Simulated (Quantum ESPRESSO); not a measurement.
**TiSe2: zone-centre phonons under several settings**

```
CELL_PARAMETERS angstrom
3.53600 0.00000 0.00000
-1.76800 3.06227 0.00000
0.00000 0.00000 6.00400
ATOMIC_POSITIONS crystal
Se 0.66667 0.33333 0.74480
Se 0.33333 0.66667 0.25520
Ti 0.00000 0.00000 0.00000
```

All runs used Quantum ESPRESSO 7.5; k mesh 8 × 8 × 4; relaxed cell; no spin polarisation.

```csv
level,potentials,cutoff (eV),occupations,volume (Å³/atom),lowest optical mode without the field (cm⁻¹),highest optical mode without the field (cm⁻¹)
LDA,GBRV 1.5 LDA,612,"methfessel-paxton, width 0.136 eV",?,?,?
PBE,SG15 PBE 1.2,952,"gaussian, width 0.136 eV",24.36,133,288
```

Q: What stands in the row left open?

A: Volume 19.77 Å³/atom; lowest optical mode without the field 143 cm⁻¹; highest optical mode without the field 327 cm⁻¹.

Caveats: the mesh is thin for the phonons of a metal; the layers were relaxed without a dispersion term, so their spacing and the soft interlayer modes are unreliable; this functional lacks dispersion, which binds the layers, so the pressure and a relaxed spacing across them are unreliable (some runs).

For the row left open. Caveat: the mesh is thin for the phonons of a metal; the layers were relaxed without a dispersion term, so their spacing and the soft interlayer modes are unreliable.

Wall time of the runs: LDA phonon run, 19 min on one thread of Arm Neoverse V1; PBE phonon run, 22 min on one thread of Arm Neoverse V2. This isn't a like-for-like benchmark. The hosts were shared with other jobs, which can slow a run.
